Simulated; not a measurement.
**Density of states of BaFeO₃**

Space group Pm-3m (No. 221). a = 4.020 Å, b = 4.020 Å, c = 4.020 Å, α = 90.00°, β = 90.00°, γ = 90.00°
| atom | site | symmetry | x | y | z |
| --- | --- | --- | --- | --- | --- |
| Ba | 1a | m-3m | 0.0000 | 0.0000 | 0.0000 |
| Fe | 1b | m-3m | 0.5000 | 0.5000 | 0.5000 |
| O | 3c | 4/mm.m | 0.5000 | 0.5000 | 0.0000 |

The runs use the primitive cell with vectors (4.020, 0.000, 0.000), (0.000, 4.020, 0.000), (0.000, 0.000, 4.020) Å, to which the k mesh refers.

The cell comes from COD entry 4124844, which wasn't checked; take it as a given geometry. It differs from other determinations.

Semilocal functionals without U often leave such compounds metallic or with too small a gap, and the real magnetic order may differ.

Other magnetic orders may lie lower; this is the state that the run reached.

Spin–orbit coupling is left out, though it moves levels of the heavy atoms by tenths of an eV or more.

Level of theory: DFT, PBE, all-electron LAPW, scalar-relativistic.

Numerical set-up: a Γ-centred 7×7×7 k mesh, Fermi–Dirac smearing of 0.03 eV, basis error target 0.5 meV/atom, spin-polarised from start moments Fe2 3 μB, ending with a cell moment of 3.87 μB.

States per eV and cell, averaged over 0.4 eV, from -11.0 to 6.8 eV, with energies (bin centres) from the Fermi level; empty bins are left out. The partial columns, the largest 5 alone, are projections on Löwdin-orthogonalised atomic shells (those that the program's projection atoms carry: the occupied ones and, for some elements, an empty d or f shell; other empty shells have no column), summed over atoms of an element and both spins. Weights on diffuse s and p shells depend on that basis and aren't pure angular character.

```
E (eV)  spin-up  spin-down  O 2p  Fe 3d  Ba 5p  O 2s  Fe 4s
 -10.9     0.13       0.06  0.02   0.00   0.17  0.00   0.00
 -10.5     1.66       1.37  0.24   0.03   2.70  0.06   0.00
 -10.1     5.17       4.93  0.46   0.04   9.36  0.21   0.00
  -9.7     0.54       1.14  0.02   0.00   1.59  0.05   0.00
  -6.1     0.58       0.01  0.37   0.13   0.00  0.00   0.08
  -5.7     1.71       0.23  1.02   0.76   0.01  0.01   0.13
  -5.3     1.66       0.82  1.44   0.82   0.01  0.03   0.15
  -4.9     1.60       0.90  1.38   0.93   0.02  0.02   0.09
  -4.5     4.30       0.72  2.08   2.68   0.13  0.02   0.04
  -4.1     3.29       2.12  2.59   2.63   0.08  0.02   0.02
  -3.7     1.65       2.94  3.12   1.25   0.05  0.01   0.01
  -3.3     0.21       1.31  1.11   0.30   0.03  0.01   0.00
  -2.9     0.00       1.65  1.08   0.43   0.08  0.01   0.00
  -2.5     0.74       2.36  1.96   0.93   0.08  0.03   0.00
  -2.1     2.33       1.41  2.76   0.71   0.05  0.05   0.00
  -1.7     4.43       0.89  4.19   0.82   0.07  0.03   0.01
  -1.3     5.32       3.52  7.13   1.25   0.14  0.06   0.02
  -0.9     3.20       2.43  4.86   0.55   0.09  0.02   0.00
  -0.5     0.89       1.19  1.77   0.24   0.01  0.02   0.01
  -0.1     0.51       0.32  0.35   0.45   0.00  0.01   0.01
   0.3     0.61       1.15  0.60   1.10   0.00  0.02   0.01
   0.7     0.60       2.67  0.93   2.23   0.00  0.04   0.01
   1.1     0.58       4.42  1.41   3.44   0.01  0.05   0.01
   1.5     0.52       0.90  0.53   0.84   0.00  0.04   0.01
   1.9     0.28       0.51  0.31   0.44   0.00  0.02   0.01
   2.3     0.00       0.67  0.20   0.43   0.00  0.02   0.01
   2.7     0.00       0.65  0.22   0.40   0.00  0.02   0.01
   3.1     0.00       0.61  0.23   0.36   0.00  0.01   0.00
   3.5     0.00       0.60  0.25   0.34   0.00  0.00   0.00
   5.1     0.05       0.03  0.00   0.00   0.00  0.00   0.00
   5.5     0.17       0.15  0.00   0.00   0.00  0.00   0.00
   5.9     0.27       0.23  0.01   0.00   0.00  0.00   0.00
   6.3     0.44       0.38  0.02   0.00   0.00  0.01   0.00
   6.7     0.95       0.73  0.05   0.00   0.00  0.03   0.03
```

(1) Which of the resolved shells contributes most within 0.3 eV of the Fermi level?

(2) Where is the centre of the filled Fe 3d states between -14 eV and the top of the filled states?

Results:

(1) Fe 3d, with 58 % of all states there; O 2p follows with 38 %.

(2) -3.54 eV from the Fermi level.

The run behind this (5 atoms in its input) took 72 s of wall time on 2 threads (processor not recorded). The program was a development build.
